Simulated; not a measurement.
## InAg: what symmetry allows forces and stress to be

```xyz
2
Lattice="3.6466 0.0000 0.0000 0.0000 3.6466 0.0000 0.0000 0.0000 3.4387" Properties=species:S:1:pos:R:3 pbc="T T T"
In    1.8233    1.8233    1.8682
Ag    0.0000    0.0000   -0.1489
```

Computed with DFT PBE, scalar-relativistic, plane waves, PAW.

Plane waves to 420 eV, a k mesh through Γ of 10×10×10 on the computed 2-atom cell and Gaussian smearing (0.10 eV); no spin polarisation.

This distorted cell has space group P4mm, with 8 operations.

Without a calculation: in which directions can each atom feel a force?

A force must be left unchanged by every operation that keeps its atom in place, so it lies in the space that those operations leave fixed. Atoms that the group maps onto each other feel forces of one size.
| atom | site symmetry | operations at the site | equivalent to atom | allowed force (Cartesian) |
| --- | --- | --- | --- | --- |
| In1 | 4mm | 8 | 1 | along (0.00, 0.00, 1.00) |
| Ag2 | 4mm | 8 | 2 | along (0.00, 0.00, 1.00) |

That leaves 2 independent force components of 6, tied by 1 condition that the forces sum to zero, so 1 remains. A relaxation in this cell that keeps the symmetry moves the atoms in these directions alone.

And the stress tensor?

It must be invariant under the point group, which leaves 2 independent components: yz, xz, xy vanish; xx = yy.

Do the computed values obey this?

Yes. Forces (eV/Å):
```
In1  0.000  0.000 -0.327
Ag2  0.000  0.000  0.327
```

Stress (GPa, compression positive, xx yy zz yz xz xy): -1.22 -1.22 -2.13 0.00 0.00 0.00. The program imposes the same operations on density, forces and stress, so this confirms the analysis and is no independent test of the calculation.

Time and hardware: the PBE single point behind this (2 atoms in its input) took 11 s on one thread (processor not recorded). The program was a development build.
